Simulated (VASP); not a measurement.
Crystal: Ti2CS.

```
CELL_PARAMETERS angstrom
3.21000 0.00000 0.00000
-1.60500 2.77994 0.00000
0.00000 0.00000 11.20000
ATOMIC_POSITIONS crystal
Ti 0.33333 0.66667 0.09900
Ti 0.66667 0.33333 0.59900
Ti 0.33333 0.66667 0.40100
Ti 0.66667 0.33333 0.90100
C 0.00000 0.00000 0.00000
C 0.00000 0.00000 0.50000
S 0.66667 0.33333 0.25000
S 0.33333 0.66667 0.75000
```

- Program: VASP 6.6.1
- Task: relaxation of cell and atoms
- Functional: LDA
- Potentials or basis: VASP PAW LDA potentials, release 64 (Ti_sv, C, S)
- Cutoff: 600 eV
- k mesh: 15 × 15 × 4
- Occupations: methfessel-paxton, width 0.1 eV
- Spin: no spin polarisation

At the start: pressure -10.1 GPa; volume 12.49 Å³/atom.

Task: Where does the relaxation end?

Result: Over 10 steps the energy falls by 22.5 meV/atom and the volume is 11.83 Å³/atom (-5.3 %); space group P6_3/mmc (No. 194, to 0.05 Å).

The path:
| step | energy change (eV) | largest force (eV/Å) | pressure (GPa) | volume (Å³) |
| --- | --- | --- | --- | --- |
| 1 | 0.0000 | 0.0044 | -10.11 | 99.94 |
| 2 | 0.0933 | 0.7412 | 15.46 | 88.97 |
| 3 | -0.1711 | 0.3127 | -0.12 | 94.85 |
| 4 | -0.1712 | 0.3190 | 0.12 | 94.75 |
| 5 | -0.1799 | 0.0662 | 0.08 | 94.49 |
| 6 | -0.1801 | 0.0090 | 0.14 | 94.53 |
| 7 | -0.1801 | 0.0010 | 0.12 | 94.53 |
| 8 | -0.1802 | 0.0004 | -0.11 | 94.64 |
| 9 | -0.1802 | 0.0000 | -0.11 | 94.62 |
| 10 | -0.1802 | 0.0003 | -0.06 | 94.60 |

Final structure:
```yaml
crystal:
  lattice:
    - [3.14350, 0.00000, 0.00000]
    - [-1.57175, 2.72235, 0.00000]
    - [0.00000, 0.00000, 11.05451]
  atoms:
    - { symbol: Ti, position: [0.33333, 0.66667, 0.10003] }
    - { symbol: Ti, position: [0.66667, 0.33333, 0.60003] }
    - { symbol: Ti, position: [0.33333, 0.66667, 0.39997] }
    - { symbol: Ti, position: [0.66667, 0.33333, 0.89997] }
    - { symbol: C, position: [0.00000, 0.00000, 0.00000] }
    - { symbol: C, position: [0.00000, 0.00000, 0.50000] }
    - { symbol: S, position: [0.66667, 0.33333, 0.25000] }
    - { symbol: S, position: [0.33333, 0.66667, 0.75000] }
```

Time and hardware: the LDA cell relaxation behind this (8 atoms in its input) took 13 min of wall time on 2 MPI ranks of Intel Xeon 6975P-C (Granite Rapids). Command: `mpirun -np 2 vasp_std > vasp.out`. The host was shared with other jobs.
